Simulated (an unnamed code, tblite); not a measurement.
## A script for CaTiO₃ (GFN1-xTB)

These are simulated results from tblite 0.8.0, not measurements. The cell began as a measured structure and was relaxed with r2SCAN in plane waves (unnamed code). All runs are without spin polarisation.

The symmetry is I4/mcm (No. 140, tetragonal); a = 5.362 Å, c = 7.778 Å in the conventional setting, 11.18 Å³ an atom. Around Ca lie 8 O at 2.43–2.68 Å; around Ti lie 6 O at 1.94–1.95 Å; around O lie 2 Ti at 1.94 Å and 4 Ca at 2.68 Å; around O lie 2 Ti at 1.95 Å and 2 Ca at 2.43 Å.

tblite solves periodic systems at the zone centre alone, so the script builds a cluster of 2×2×1 conventional cells (80 atoms), which folds in a coarse mesh of k points.

Input script:

```python
import json
from ase import Atoms
from ase.build import make_supercell
from ase.units import Bohr, GPa, Hartree
from tblite.interface import Calculator

atoms = Atoms(['Ca', 'Ca', 'Ti', 'Ti', 'O', 'O', 'O', 'O', 'O', 'O'],
              cell=[[-2.68090645, 2.68090645, 3.88880196], [2.68090645, -2.68090645, 3.88880196], [2.68090645, 2.68090645, -3.88880196]],
              scaled_positions=[[0.75, 0.25, 0.5], [0.25, 0.75, 0.5], [0.0, 0.0, 0.0], [0.5, 0.5, 0.0], [0.25, 0.25, 0.0], [0.75, 0.75, 0.0], [0.691379383, 0.191379383, 0.882758766], [0.191379383, 0.308620617, 0.5], [0.308620617, 0.808620617, 0.117241234], [0.808620617, 0.691379383, 0.5]],
              pbc=True)
cluster = make_supercell(atoms, [[0, 2, 2], [2, 0, 2], [1, 1, 0]])
calc = Calculator('GFN1-xTB', cluster.numbers, cluster.positions / Bohr, lattice=cluster.cell[:] / Bohr, periodic=cluster.pbc)
calc.set('temperature', 0.02 / Hartree)
calc.set('max-iter', 150)
res = calc.singlepoint()
levels = res.get('orbital-energies') * Hartree
nv = round(res.get('orbital-occupations').sum() / 2)
cells = len(cluster) // len(atoms)
out = {'energy_per_cell': res.get('energy') * Hartree / cells, 'homo': levels[nv - 1], 'lumo': levels[nv],
       'stress': (-res.get('virial') * Hartree / cluster.get_volume() / GPa).tolist(), 'charges': res.get('charges')[:len(atoms)].tolist(), 'electrons': 2 * nv / cells}
json.dump(out, open('results.json', 'w'))
for key, value in out.items():
    print(key, value)
```

Command: `python run.py`.

What it printed:

```
------------------------------------------------------------
  cycle        total energy    energy error   density error
------------------------------------------------------------
      1     -188.8785246358  -1.8870893E+02   1.2943373E+00
      2      366.6220613103   5.5550059E+02   4.1269522E+00
      3     -136.1018352848  -5.0272390E+02   1.1522853E+00
      4     -235.4164998370  -9.9314665E+01   6.4585616E-01
      5     -222.7818798011   1.2634620E+01   5.5708419E-01
      6     -259.4033724701  -3.6621493E+01   6.3524796E-02
      7     -259.2391232217   1.6424925E-01   7.6332159E-02
      8     -259.3249587653  -8.5835544E-02   3.7678248E-02
      9     -259.4015889307  -7.6630165E-02   2.5956527E-02
     10     -259.4390296453  -3.7440715E-02   1.7717737E-02
     11     -259.4524719720  -1.3442327E-02   9.2508649E-03
     12     -259.4574397626  -4.9677905E-03   5.3638568E-03
     13     -259.4587808147  -1.3410521E-03   3.8037849E-03
     14     -259.4593749333  -5.9411868E-04   2.7122671E-03
     15     -259.4596326444  -2.5771108E-04   1.8222068E-03
     16     -259.4598282691  -1.9562470E-04   7.5493363E-04
     17     -259.4598738884  -4.5619233E-05   6.4444954E-04
     18     -259.4598753249  -1.4365122E-06   2.5393435E-04
     19     -259.4598744918   8.3304150E-07   1.7622229E-04
     20     -259.4598775838  -3.0920227E-06   6.3992472E-05
     21     -259.4598779551  -3.7121481E-07   2.4143673E-05
     22     -259.4598779920  -3.6939468E-08   9.2712295E-06
------------------------------------------------------------

energy_per_cell -882.5328622344525
homo -17.481308049261425
lumo -17.210737565795153
stress [[-20.50939773425744, -1.3531477869517162e-05, 8.8114668029955e-06], [-1.353147786919848e-05, -20.509397734258172, 8.811369397689048e-06], [8.811466803194607e-06, 8.811369398582484e-06, -20.789817332079]]
charges [0.45544602527316713, 0.4554460237030169, 0.8339748743365116, 0.8339447821309605, -0.43590290462653214, -0.4359145995107583, -0.42679380303906234, -0.42679893734738683, -0.42680258057037235, -0.42679748885176205]
electrons 48.0
```

The cycle table is in hartree for the whole cluster, and the lines after it are in eV (the energy for one cell). The printed stress is in GPa and positive in compression, and the pressure is its mean diagonal.

GFN1-xTB gives a gap of 0.27 eV. On the same cell, plane-wave PBE (unnamed code, 6×6×6 k points and the special points) gives a gap of 2.37 eV and r2SCAN a gap of 2.74 eV; on shared hosts these took about 13 and 31 core-seconds on the 10-atom cell. Semilocal gaps usually lie below measured ones. xTB was fitted to molecules, so gaps, charges and pressures of solids can be far off, and the gap also depends on the size of the cluster.

The same script was run on cells scaled at fixed shape and fractional coordinates:

```tsv
volume (Å³/atom)	energy (meV/atom)	pressure (GPa, positive in compression)	gap (eV)
9.84	-138.4	-11.49	0.80
10.51	-78.6	-16.80	0.52
11.18	0.0	-20.60	0.27
11.85	91.9	-22.99	0.07
12.52	190.5	-24.05	0.01
```

The minimum lies beyond the smallest of these volumes.

xTB was fitted mostly to molecules, and a small cluster samples few k points, so gaps, pressures and kinks along a curve can be far from a solid's.
